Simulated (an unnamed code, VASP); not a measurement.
# Si53C55 (C_Si2): VASP beside the unnamed code

Wanted: the spread between two codes on one cell, functional and k mesh. Of the first pair: The structure shown is the start of the unnamed-code relaxation below; VASP solves that cell, so the two are compared at the walk's first step.

Program: the unnamed code. Level of theory: plane waves, with VASP 6.6.1 beside it; r2SCAN. Results are calculated unless marked as measured.

## 1. The structure

The cell holds 108 atoms: 53 Si and 55 C. Its edges and angles: a = 9.236 Å, b = 9.236 Å, c = 15.108 Å, α = 90.0°, β = 90.0°, γ = 120.0°. It derives from SiC (SiC (P6_3mc)). Nearest the centre at fractional (0.556, 0.444, 0.667): C78 at 0.05 Å, C81 at 1.87 Å, C74 at 1.90 Å, C83 at 1.91 Å, C99 at 1.93 Å, Si44 at 3.04 Å, Si50 at 3.04 Å, Si21 at 3.04 Å. The cell carries charge +2.

## 2. The unnamed code: relaxation, r2SCAN

The unnamed code runs on its PAW soft_1 files.

The two programs are compared at the cell with which this relaxation starts, whose forces are those of its first step.

Input file input.yaml:

```yaml
crystal:
  lattice:
    - [9.23599493, 0.0, 0.0]
    - [-4.61799746, 7.99860624, 0.0]
    - [0.0, 0.0, 15.1078644]
  atoms:
    - { symbol: Si, position: [0.11111111, 0.22222222, 0.8329854] }
    - { symbol: Si, position: [0.22222222, 0.11111111, 0.3329854] }
    - { symbol: Si, position: [0.22222222, 0.11111111, 0.66650102] }
[... 5 atom lines left out ...]
    - { symbol: C, position: [0.11111111, 0.22222222, 0.70799668] }
[... 7 atom lines left out ...]
    - { symbol: Si, position: [0.0, 0.33333333, 0.49972248] }
[... 1 atom line left out ...]
    - { symbol: C, position: [0.0, 0.33333333, 0.87436694] }
[... 1 atom line left out ...]
    - { symbol: C, position: [0.11111111, 0.55555556, 0.70799668] }
[... 1 atom line left out ...]
    - { symbol: C, position: [0.22222222, 0.44444444, 0.54152848] }
[... 1 atom line left out ...]
    - { symbol: Si, position: [0.11111111, 0.88888889, 0.8329854] }
    - { symbol: Si, position: [0.22222222, 0.77777778, 0.3329854] }
[... 1 atom line left out ...]
    - { symbol: Si, position: [0.11111111, 0.88888889, 0.16650102] }
[... 3 atom lines left out ...]
    - { symbol: C, position: [0.0, 0.66666667, 0.37436694] }
[... 1 atom line left out ...]
    - { symbol: C, position: [0.22222222, 0.77777778, 0.20799668] }
[... 1 atom line left out ...]
    - { symbol: C, position: [0.11111111, 0.88888889, 0.04152848] }
[... 5 atom lines left out ...]
    - { symbol: Si, position: [0.33333333, 0.0, 0.99972248] }
[... 1 atom line left out ...]
    - { symbol: C, position: [0.33333333, 0.0, 0.37436694] }
[... 1 atom line left out ...]
    - { symbol: C, position: [0.55555556, 0.11111111, 0.20799668] }
[... 1 atom line left out ...]
    - { symbol: C, position: [0.44444444, 0.22222222, 0.04152848] }
[... 1 atom line left out ...]
    - { symbol: Si, position: [0.55555556, 0.44444444, 0.3329854] }
[... 1 atom line left out ...]
    - { symbol: Si, position: [0.44444444, 0.55555556, 0.16650102] }
[... 3 atom lines left out ...]
    - { symbol: C, position: [0.33333333, 0.33333333, 0.37436694] }
[... 1 atom line left out ...]
    - { symbol: C, position: [0.55555556, 0.44444444, 0.20799668] }
[... 3 atom lines left out ...]
    - { symbol: Si, position: [0.55555556, 0.77777778, 0.3329854] }
[... 1 atom line left out ...]
    - { symbol: Si, position: [0.44444444, 0.88888889, 0.16650102] }
[... 1 atom line left out ...]
    - { symbol: Si, position: [0.33333333, 0.66666667, 0.99972248] }
[... 1 atom line left out ...]
    - { symbol: C, position: [0.33333333, 0.66666667, 0.37436694] }
[... 3 atom lines left out ...]
    - { symbol: C, position: [0.44444444, 0.88888889, 0.04152848] }
[... 1 atom line left out ...]
    - { symbol: Si, position: [0.88888889, 0.11111111, 0.3329854] }
[... 1 atom line left out ...]
    - { symbol: Si, position: [0.77777778, 0.22222222, 0.16650102] }
[... 1 atom line left out ...]
    - { symbol: Si, position: [0.66666667, 0.0, 0.99972248] }
    - { symbol: C, position: [0.66666667, 0.0, 0.87436694] }
    - { symbol: C, position: [0.66666667, 0.0, 0.37436694] }
    - { symbol: C, position: [0.77777778, 0.22222222, 0.70799668] }
[... 1 atom line left out ...]
    - { symbol: C, position: [0.88888889, 0.11111111, 0.54152848] }
[... 1 atom line left out ...]
    - { symbol: Si, position: [0.77777778, 0.55555556, 0.8329854] }
[... 1 atom line left out ...]
    - { symbol: Si, position: [0.88888889, 0.44444444, 0.66650102] }
[... 1 atom line left out ...]
    - { symbol: Si, position: [0.66666667, 0.33333333, 0.49972248] }
[... 3 atom lines left out ...]
    - { symbol: C, position: [0.77777778, 0.55555556, 0.70799668] }
[... 3 atom lines left out ...]
    - { symbol: Si, position: [0.77777778, 0.88888889, 0.8329854] }
    - { symbol: Si, position: [0.88888889, 0.77777778, 0.3329854] }
    - { symbol: Si, position: [0.88888889, 0.77777778, 0.66650102] }
[... 1 atom line left out ...]
    - { symbol: Si, position: [0.66666667, 0.66666667, 0.49972248] }
[... 1 atom line left out ...]
    - { symbol: C, position: [0.66666667, 0.66666667, 0.87436694] }
    - { symbol: C, position: [0.66666667, 0.66666667, 0.37436694] }
    - { symbol: C, position: [0.77777778, 0.88888889, 0.70799668] }
[... 1 atom line left out ...]
    - { symbol: C, position: [0.88888889, 0.77777778, 0.54152848] }
    - { symbol: C, position: [0.77777778, 0.88888889, 0.04152848] }
  host:
    repeats: [3, 3, 1]
    atoms:
      - { symbol: Si, position: [0.33333333, 0.66666667, 0.8329854] }
      - { symbol: Si, position: [0.66666667, 0.33333333, 0.3329854] }
      # ... 10 more atoms of the perfect host
total_charge: 2
basis:
  ecutwfc: 500
  xc_grid: 2
hamiltonian:
  xc: r2scan
  pseudopotentials: { kind: paw, paw: { folder: soft_1 } }
kpoints:
  mp_grid: { grid: [1, 1, 1], shift: [0.25, 0.25, 0.25] }
magnetization:
  spin_polarized: true
  initial_magnetization: 2
  spin_locking: { lock_magnetization: hard }
scf:
  occupations: { method: fixed }
  max_iter: 100
output:
  forces: true
  charged_corrections:
    epsilon: [7.09, 7.09, 7.35]
    static_epsilon: [10.43, 10.43, 10.95]
    defect_position: [0.555556, 0.444444, 0.666501]
relax:
  f_tol: 0.02
  max_steps: 80
  random_displacement: { amplitude: 0.05, seed: 8786 }
checkpoint:
  write: "../qp2_M2.relax.run"
  compress: false
  write_wavefunctions: true
  write_every: 100000
```

Run with:

```console
$ dft run input.yaml --threads 8 --pin off --max-ram 15073MiB --backend cpu --events-out ev --progress --plain --runs-dir out
```

Numbers of over 12 decimals in the logs are rounded to 6 here.

Output:

```text
Warning: This run holds its total moment fixed (magnetization.spin_locking.lock_magnetization: hard) and mixes its density by anderson or broyden (scf.mixing.algorithm, typed or taken by auto). Slabs with a fixed moment have converged under broyden above another state at the same moment, at the default mixing steps and at smaller ones, and under scf.lower_state_search: standard, light or off a state that such a mixer [...]
Engine: dft, aarch64-unknown-linux-gnu
Pseudopotentials: kind: paw
Pseudopotential: Si, paw, valence charge 4, recommended cutoff 500 eV (meta_gga), soft_1/Si.paw
Pseudopotential: C, paw, valence charge 4, recommended cutoff 500 eV (meta_gga), soft_1/C.paw
Functional definition: r2SCAN
  parameter k0 = 0.174
  parameter k1 = 0.065
  parameter a1 = 4.9479
  exchange = r2scan_x(k0 = k0, k1 = k1, a1 = a1)
  correlation = r2scan_c
Crystal: 108 atoms, lattice volume = 1116.095 Å³
Basis set: ecut = 500 eV, 28399 PW (Γ), exchange–correlation on 144×144×240 points (8 copies of the dense FFT grid, shifted against one another)
Bands: 324, of which v1, the nominal top of the filled ones, is band 215 counted from 1 (214 counted from 0)
Symmetry: 1 space group operations
k-points: 1
Non-local potential: Si, projectors of the file, l = 0: 2, l = 1: 2, l = 2: 1
Non-local potential: C, projectors of the file, l = 0: 2, l = 1: 2, l = 2: 1
PAW form: soft (Blöchl's): semilocal exchange-correlation on the pseudo side does not see the compensation charge
PAW frozen core: Si, regenerated for the run's functional (the file was generated under x = pbe(κ = 0.804, μ = 0.219515), c = pbe(β = 0.066725))
PAW frozen core: C, regenerated for the run's functional (the file was generated under x = pbe(κ = 0.804, μ = 0.219515), c = pbe(β = 0.066725))
PAW one-centre angular grid: Si, 302 points (default); XC on 160 Gauss nodes
PAW one-centre angular grid: C, 302 points (default); XC on 219 of its mesh's 2255 points in the sphere
Initial density: superposition of atomic densities (chi_scale 0.1, normalization cell)
Starting moments: Σ|m| = 2 μB on 108 of 108 sites
Initial wavefunctions: pseudopotential atomic-orbital guess
Functional: x = r2scan, c = r2scan; τ floored in thin density (d = 2e-4 eV/Å³)
SCF iter   1: F=—  HF=-47830.639809 eV  |F-HF|=—  |Δ(HF+E_count)|=         —  Δρ=7.26e-2 (↑7.26e-2 ↓7.14e-2)  dr2=2.87e2  dr2_τ=7.28e0  dr2_m=6.52e-2  M=2.000 μB ∫|m|=2.004 μB  β_m=1.20  ethr=3.10e-3  ⟨swp⟩=5.0  Hψ=2218  notcnv=0  defer=210
preconditioner: auto → Resta (q_TF=auto, 2.327 Å⁻¹)  ε∞=3.9  [insulator: Δε(μ)=0.133 eV  Ē_g=13.617 eV  n_scr=244 (ndim 8)  ℏωp=23.0 eV  f_vac=0.000  ε∞_Penn≈3.9]
spin=Collinear: Resta preconditioning applied to the charge; magnetization (m = ρ↑ − ρ↓) channel mixes plain (no charge-response kernel on spin).
SCF iter   2: F=—  HF=-47773.811928 eV  |F-HF|=—  |Δ(HF+E_count)|=    5.68e1  Δρ=4.19e-2 (↑4.19e-2 ↓4.14e-2)  dr2=9.19e1  dr2_τ=4.06e-1  dr2_m=2.16e-2  M=2.000 μB ∫|m|=2.255 μB  β_m=1.20  ethr=3.10e-3  ⟨swp⟩=3.0  Hψ=1105  notcnv=0  defer=213  κ⁻¹=1.0e0(r=1)
SCF iter   3: F=—  HF=-47756.971886 eV  |F-HF|=—  |Δ(HF+E_count)|=    1.68e1  Δρ=1.63e-2 (↑1.63e-2 ↓1.62e-2)  dr2=8.85e0  dr2_τ=3.67e-2  dr2_m=1.32e-2  M=2.000 μB ∫|m|=2.433 μB  β_m=1.20  ethr=3.10e-3  ⟨swp⟩=3.0  Hψ=1099  notcnv=0  defer=213  κ⁻¹=6.5e-2(r=2)
SCF iter   4: F=—  HF=-47757.652116 eV  |F-HF|=—  |Δ(HF+E_count)|=   6.80e-1  Δρ=1.03e-2 (↑1.03e-2 ↓1.03e-2)  dr2=2.77e0  dr2_τ=1.53e-2  dr2_m=1.61e-3  M=2.000 μB ∫|m|=2.332 μB  β_m=1.20  ethr=2.06e-3  ⟨swp⟩=3.0  Hψ=862  notcnv=0  defer=214  κ⁻¹=7.3e-3(r=3)
SCF iter   5: F=—  HF=-47758.049652 eV  |F-HF|=—  |Δ(HF+E_count)|=   3.98e-1  Δρ=4.00e-3 (↑3.94e-3 ↓4.00e-3)  dr2=4.72e-1  dr2_τ=2.88e-3  dr2_m=1.15e-3  M=2.000 μB ∫|m|=2.271 μB  β_m=1.20  ethr=6.43e-4  ⟨swp⟩=2.0  Hψ=448  notcnv=0  defer=214  κ⁻¹=1.4e-3(r=4)
SCF iter   6: F=—  HF=-47758.128067 eV  |F-HF|=—  |Δ(HF+E_count)|=   7.84e-2  Δρ=1.04e-3 (↑9.33e-4 ↓1.04e-3)  dr2=5.82e-2  dr2_τ=3.38e-4  dr2_m=2.13e-3  M=2.000 μB ∫|m|=2.282 μB  β_m=1.20  ethr=1.10e-4  ⟨swp⟩=3.0  Hψ=878  notcnv=0  defer=214  κ⁻¹=1.9e-4(r=5)
SCF iter   7: F=—  HF=-47758.132408 eV  |F-HF|=—  |Δ(HF+E_count)|=   4.34e-3  Δρ=6.42e-4 (↑6.19e-4 ↓6.42e-4)  dr2=1.64e-2  dr2_τ=1.20e-4  dr2_m=9.48e-5  M=2.000 μB ∫|m|=2.276 μB  β_m=1.20  ethr=1.35e-5  ⟨swp⟩=3.5  Hψ=795  notcnv=0  defer=214  κ⁻¹=1.3e-4(r=6)
[...]
- { symbol: Si, position: [0.225014, 0.114761, 0.665754] }
    - { symbol: Si, position: [0.110225, 0.222222, 0.166530] }
    - { symbol: Si, position: [-0.00129733, 0.000341409, 0.499630] }
    - { symbol: Si, position: [-2.2131888209750645e-5, -0.00100678, 0.999406] }
    - { symbol: C, position: [0.000775916, -0.00131678, 0.874226] }
    - { symbol: C, position: [-0.00176459, 0.000842267, 0.374627] }
    - { symbol: C, position: [0.110462, 0.221583, 0.708121] }
    - { symbol: C, position: [0.221547, 0.111144, 0.208501] }
    - { symbol: C, position: [0.220322, 0.111039, 0.541583] }
    - { symbol: C, position: [0.111307, 0.221014, 0.041524] }
    - { symbol: Si, position: [0.111697, 0.553708, 0.832204] }
    - { symbol: Si, position: [0.221160, 0.445419, 0.333765] }
    - { symbol: Si, position: [0.225354, 0.442512, 0.665908] }
    - { symbol: Si, position: [0.110236, 0.555573, 0.166252] }
    - { symbol: Si, position: [-0.00105581, 0.333299, 0.499719] }
    - { symbol: Si, position: [1.5354119593302684e-5, 0.332227, 0.999457] }
    - { symbol: C, position: [0.000798624, 0.331928, 0.874236] }
    - { symbol: C, position: [-0.00168824, 0.334061, 0.374659] }
    - { symbol: C, position: [0.110730, 0.554790, 0.707547] }
    - { symbol: C, position: [0.221525, 0.444064, 0.208524] }
    - { symbol: C, position: [0.220533, 0.444786, 0.541640] }
    - { symbol: C, position: [0.111308, 0.554609, 0.040794] }
    - { symbol: Si, position: [0.111624, 0.887777, 0.832149] }
    - { symbol: Si, position: [0.220507, 0.778600, 0.332901] }
    - { symbol: Si, position: [0.222079, 0.777102, 0.666162] }
    - { symbol: Si, position: [0.110159, 0.888836, 0.166265] }
    - { symbol: Si, position: [-0.000935453, 0.667124, 0.499666] }
    - { symbol: Si, position: [-0.000954351, 0.665125, 0.998410] }
    - { symbol: C, position: [-0.00152082, 0.664208, 0.872037] }
    - { symbol: C, position: [-0.00141878, 0.667619, 0.374656] }
    - { symbol: C, position: [0.110669, 0.888449, 0.707512] }
    - { symbol: C, position: [0.221407, 0.777547, 0.207982] }
    - { symbol: C, position: [0.220807, 0.778010, 0.541491] }
    - { symbol: C, position: [0.111352, 0.887499, 0.040762] }
    - { symbol: Si, position: [0.447800, 0.225619, 0.830711] }
    - { symbol: Si, position: [0.553732, 0.112448, 0.333751] }
    - { symbol: Si, position: [0.556862, 0.114521, 0.665871] }
    - { symbol: Si, position: [0.443448, 0.222129, 0.166608] }
    - { symbol: Si, position: [0.331853, -5.374773784691829e-5, 0.499710] }
    - { symbol: Si, position: [0.333841, -0.000121334, 0.998440] }
    - { symbol: C, position: [0.335174, 0.00084663, 0.872073] }
    - { symbol: C, position: [0.331491, 0.000555037, 0.374677] }
    - { symbol: C, position: [0.456165, 0.245329, 0.703559] }
    - { symbol: C, position: [0.554912, 0.111027, 0.208517] }
    - { symbol: C, position: [0.553983, 0.111110, 0.541638] }
    - { symbol: C, position: [0.444629, 0.220985, 0.041532] }
    - { symbol: Si, position: [0.447538, 0.551974, 0.830702] }
    - { symbol: Si, position: [0.553885, 0.445325, 0.333579] }
[...]
- { symbol: Si, position: [0.664455, 0.334432, 0.502871] }
    - { symbol: Si, position: [0.666569, 0.332320, 0.999669] }
[...]
- { symbol: C, position: [0.887642, 0.444795, 0.541606] }
    - { symbol: C, position: [0.777825, 0.554239, 0.041530] }
    - { symbol: Si, position: [0.778695, 0.887623, 0.832961] }
    - { symbol: Si, position: [0.886599, 0.778145, 0.333741] }
    - { symbol: Si, position: [0.884589, 0.774384, 0.665721] }
    - { symbol: Si, position: [0.776748, 0.888806, 0.166520] }
    - { symbol: Si, position: [0.664393, 0.664558, 0.503067] }
    - { symbol: Si, position: [0.666624, 0.665502, 0.999564] }
    - { symbol: C, position: [0.667380, 0.665326, 0.874344] }
    - { symbol: C, position: [0.664043, 0.665498, 0.376723] }
    - { symbol: C, position: [0.777557, 0.888644, 0.708123] }
    - { symbol: C, position: [0.887811, 0.777396, 0.208511] }
    - { symbol: C, position: [0.887712, 0.778371, 0.541553] }
    - { symbol: C, position: [0.777898, 0.887548, 0.041534] }
```

It took 4.4 min on 8 threads of Arm Neoverse V1, shared host; peak memory 5.3 GiB.

The column dr2 measures how far the density is from self-consistency, as an energy; F and HF (Harris–Foulkes) agree once it is small.

[end of part 1 of 2]

[Lines on the potential files, build, host, timing and source positions are cut from VASP's logs without a mark.]

[Logs are printed without paths, hosts, clocks, repeated set-up lines and the standing remarks that a program may print on its own settings, such as how far it seeks lower states.]

[Hosts, paths, dates, database ids (printed as entryN), source tags and the programs' standing remarks are cut or masked in the printed files.]

[VASP runs that did not converge can be left out without a line of their own.]
